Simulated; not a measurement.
The cell is COD entry 9008789, as deposited and not checked against the literature; nothing was relaxed.

An input for CsCl: DFT, r2SCAN, all-electron LAPW, scalar-relativistic.

Command: `dft run input.yaml --threads 1 --pin off --max-ram 2048MiB --backend cpu --events-out ev --progress --plain --runs-dir out` The run took 8.9 s on 1 thread of Arm Neoverse V1, with other jobs on the host, peak memory 0.3 GiB.

```yaml
crystal:
  lattice:
    - [4.123, 0.0, 0.0]
    - [0.0, 4.123, 0.0]
    - [0.0, 0.0, 4.123]
  atoms:
    - { symbol: Cs, position: [0.0, 0.0, 0.0] }
    - { symbol: Cl, position: [0.5, 0.5, 0.5] }
kpoints:
  mp_grid: { grid: [6, 6, 6] }
  band_path:
    path:
      - [0.0, 0.0, 0.0]
      - [0.0, 0.5, 0.0]
      - [0.5, 0.5, 0.0]
      - [0.0, 0.0, 0.0]
      - [0.5, 0.5, 0.5]
      - [0.0, 0.5, 0.0]
      - [0.5, 0.5, 0.5]
      - [0.5, 0.5, 0.0]
    npoints: 5
scf:
  occupations: { method: fermi_dirac, width: 0.03 }
hamiltonian:
  xc: r2scan
  pseudopotentials: { kind: all_electron, lapw: { basis_error: 0.001 } }
output:
  forces: true
  stress: true
  eigenvalues: true
```

The results part of the log:

```
SCF 1 converged in 8 iterations: F = -224480.051607 eV  dr2 = 4.98e-9
NSCF: frozen V_eff on 36 k-points
SCF converged after 8 iterations
Free energy (F): -224480.051607 eV
Harris-Foulkes:  -224480.051607 eV  (|F-HF|=2.04e-10)
Internal energy: -224480.051607 eV  (E = F + TS)
E sigma→0 (E₀):  -224480.051607 eV
Fermi energy:    7.596998 eV
--- Per-component energies (eV) ---
  E_band       = -3080.944711
  E_kinetic    = 237893.335513
  E_xc         = -6043.645460
  E_electrostatic = -456329.741660  (all electrons and nuclei)
  E_smearing   = -0.000000  (= −TS)
  E_closure    = 0.000000  (closes the sum)
  Σ components = -224480.051607   (vs F -224480.051607, Δ=0.00e0)
  Basis errors (estimates in eV, not in F): energy 3.6e-4 per atom: plane waves 3.3e-4 (1.6e-4 summed), levels above the bands 6.0e-97, relativity 1.7e-7, radial functions 3.8e-5, core shells 1.4e-7; eigenvalues (radial functions only) 2.0e-5; not estimated: angular momenta, meshes, grids; target (lapw.basis_error) 1.0e-3; muffin-tin radii Cl 1.760 Å, Cs 1.810 Å
--- Forces (eV/Å), atoms counted from 1 ---
  atom   1  Cs    -0.00000000    -0.00000000    -0.00000000
  atom   2  Cl     0.00000000    -0.00000000    -0.00000000
  max |Σ_I F_I| component: 7.44e-31 eV/Å
--- Stress (GPa, compression-positive) ---
        0.239099      -0.000000      -0.000000
       -0.000000       0.239099       0.000000
       -0.000000       0.000000       0.239099
  P = ⅓ Tr σ = 0.2391 GPa (2.391 kbar)
--- Band table (eV; the first three rows and the last of 20) ---
  k-point 0: bands = ["-212.6959", "-180.1700", "-180.1700", "-180.1700", "-151.9010", "-151.9010", "-151.9010", "-63.1971", "-63.1971", "-63.1941", "-63.1941", "-63.1941", "-15.2427", "-8.0978", "-1.3574", "-1.3574", "-1.3574", "4.6279", "4.6279", "4.6279", "10.5296", "10.5296", "10.6996", "15.3792"]
  k-point 1: bands = ["-212.6959", "-180.1700", "-180.1700", "-180.1700", "-151.9010", "-151.9010", "-151.9010", "-63.1971", "-63.1971", "-63.1941", "-63.1941", "-63.1941", "-15.2211", "-8.1085", "-1.5044", "-1.3222", "-1.3222", "4.2938", "4.5719", "4.5719", "10.7174", "11.1398", "11.3763", "15.1411"]
  k-point 2: bands = ["-212.6959", "-180.1700", "-180.1700", "-180.1700", "-151.9010", "-151.9010", "-151.9010", "-63.1971", "-63.1970", "-63.1941", "-63.1941", "-63.1941", "-15.1772", "-8.1328", "-1.7684", "-1.2497", "-1.2497", "3.7290", "4.4552", "4.4552", "11.2109", "12.3055", "13.1006", "14.8936"]
  k-point 19: bands = ["-212.6959", "-180.1700", "-180.1700", "-180.1700", "-151.9010", "-151.9010", "-151.9010", "-63.1969", "-63.1969", "-63.1941", "-63.1941", "-63.1941", "-15.0119", "-7.9323", "-1.8954", "-1.8954", "-1.8954", "3.5328", "3.5328", "3.5328", "13.8236", "13.8236", "13.8236", "15.8535"]
```
